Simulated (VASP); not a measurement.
KSe under changes of volume

One of the cells (39.133 Å³/atom); the others are scaled copies at fixed shape and fractional positions:

```
Se K
1.0
     0.00000    3.39505    3.39505
     3.39505    0.00000    3.39505
     3.39505    3.39505    0.00000
Se K
1 1
Direct
  0.50000 0.50000 0.50000
  0.00000 0.00000 0.00000
```

The cell comes from a database or a generator and needn't be the stable form of this composition.

```yaml
Program: VASP 6.6.1
Functional: PBE
Potentials_or_basis: VASP PAW PBE potentials, release 64 (Se, K_sv)
Cutoff: 520 eV
k_mesh: 7 × 7 × 7
Occupations: fermi-dirac, width 0.05 eV
Spin: no spin polarisation
```

```tsv
volume (Å³/atom)	energy over the lowest point (meV/atom)	pressure (GPa)
36.063	3.67	0.8
36.831	1.09	0.4
37.598	0.00	0.1
39.133	?	?
39.900	4.21	-0.6
40.667	7.67	-0.8
```

Task: What does the run at 39.133 Å³/atom give?

Result: Energy over the lowest point 1.70 meV/atom; pressure -0.4 GPa.

Worked out: A Birch-Murnaghan fit of order 3 (a polynomial in V^(-2/3)) to the other rows has its minimum at 37.83 Å³/atom with B0 = V·E''(V) = 13.3 GPa and B' = 4.6. It gives 1.70 meV/atom at 39.133 Å³/atom, against the run's 1.70, and -dE/dV = -0.4 GPa, against -0.4.

Energies are extrapolated to zero smearing.

Run times: 5 timed runs behind this (PBE equation of state; inputs of 2 atoms) took 10 to 11 s of wall time each (median 11 s), on one MPI rank of Intel Xeon 6975P-C (Granite Rapids). Launch command: `mpirun -np 1 vasp_std > vasp.out`. The hosts were shared, so the times are rough.
